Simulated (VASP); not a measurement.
**MgZnO2: single point with PBE**

MgZnO2:

```xyz
4
Lattice="3.3057 0.0000 0.0000 -1.6529 2.8628 0.0000 0.0000 0.0000 5.2091" Properties=species:S:1:pos:R:3 pbc="T T T"
Zn    1.6529    0.9543    0.0166
Mg    0.0000    1.9085    2.5876
O     1.6529    0.9543    2.0281
O     0.0000    1.9085    4.5982
```

The cell comes from a database or a generator and needn't be the stable form of this composition.

```
Program             : VASP 6.6.1
Task                : single point
Functional          : PBE
Potentials or basis : VASP PAW PBE potentials, release 64 (Zn, Mg, O)
Cutoff              : 520 eV
k mesh              : 9 × 9 × 5
Occupations         : fermi-dirac, width 0.05 eV
Spin                : no spin polarisation
```

```
Pressure               : -0.5 GPa
Largest force          : 0.069 eV/Å
Band gap on the k mesh : 1.71 eV, direct
```

Forces on the atoms (eV/Å):
```
Zn   0.000  0.000  0.027
Mg   0.000  0.000  0.001
O    0.000  0.000  0.041
O    0.000  0.000 -0.069
```

Levels at points of the mesh, in eV from the valence-band top:
```
           k point  band 10  band 11  band 12  band 13  band 14  band 15  band 16  band 17
(0.00, 0.00, 0.00)    -1.22    -0.20     0.00     0.00     1.71     6.65     8.80    13.12
```

Run time: 36 s on 1 thread of Intel(R) Xeon(R) Platinum 8559C (Emerald Rapids), on a shared host, peak memory 0.21 GiB.

PBE gaps usually lie below the measured ones, often by a third to a half.
